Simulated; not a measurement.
# Structure relaxation of ZnGa2Te4

These are results of DFT PBE, scalar-relativistic, plane waves, PAW, not measurements. Cutoff 420 eV, Γ-centred k mesh, Gaussian smearing, no spin polarisation in the final step.

The start is a database structure of ZnGa2Te4, space group I-4 (No. 82).

```yaml
crystal:
  lattice:
    - [-3.00687, 3.00687, 5.96170]
    - [3.00687, -3.00687, 5.96170]
    - [3.00687, 3.00687, -5.96170]
  atoms:
    - { symbol: Zn, position: [0.00000, 0.00000, 0.00000] }
    - { symbol: Ga, position: [0.50000, 0.50000, 0.00000] }
    - { symbol: Ga, position: [0.25000, 0.75000, 0.50000] }
    - { symbol: Te, position: [0.39752, 0.89437, 0.02698] }
    - { symbol: Te, position: [0.10563, 0.13261, 0.50315] }
    - { symbol: Te, position: [0.62946, 0.60248, 0.49685] }
    - { symbol: Te, position: [0.86739, 0.37054, 0.97302] }
```

Steps on the 6×6×6 mesh (7 atoms). 5 of 5 steps are shown, and the free energy counts from the last. Trial steps that were taken back and renewals of the plane-wave basis can be among the rows.

```csv
step,ΔF (meV/atom),V (Å³/atom),P (GPa),largest force component (eV/Å)
1,4.7,30.80,1.42,0.159
2,2.6,31.82,-0.69,0.142
3,0.4,31.83,-0.14,0.027
4,0.2,31.59,0.03,0.005
5,0.0,31.59,0.03,0.005
```

A final relaxation ran on a 6×6×6 mesh. The relaxed crystal, I-4 (No. 82):

Space group I-4 (No. 82). a = 6.065 Å, b = 6.065 Å, c = 12.021 Å, α = 90.00°, β = 90.00°, γ = 90.00°
```json
{"atom": "Zn", "site": "2a", "symmetry": "-4..", "x": "0.0000", "y": "0.0000", "z": "0.0000"}
{"atom": "Ga", "site": "2b", "symmetry": "-4..", "x": "0.5000", "y": "0.5000", "z": "0.0000"}
{"atom": "Ga", "site": "2d", "symmetry": "-4..", "x": "0.5000", "y": "0.0000", "z": "0.2500"}
{"atom": "Te", "site": "8g", "symmetry": "1", "x": "0.7642", "y": "0.2668", "z": "0.1334"}
```

```yaml
Volume_per_atom: 31.59 Å³
Density: 5.37 g/cm³
Energy_over_the_elements: -0.383 eV/atom
Gap_on_the_6×6×6_mesh: 1.04 eV
```

Formation energies are uncorrected and refer to the elements' standard structures at the same level.

The final run used a 6×6×6 mesh on its 7-atom cell and 0.02 eV smearing. Spin–orbit coupling is left out.

Symmetry constrained the relaxation, so the result can be a saddle point.

Cost: 2 runs of about 6.1 core-minutes in all, on Arm Neoverse V1 (shared hosts).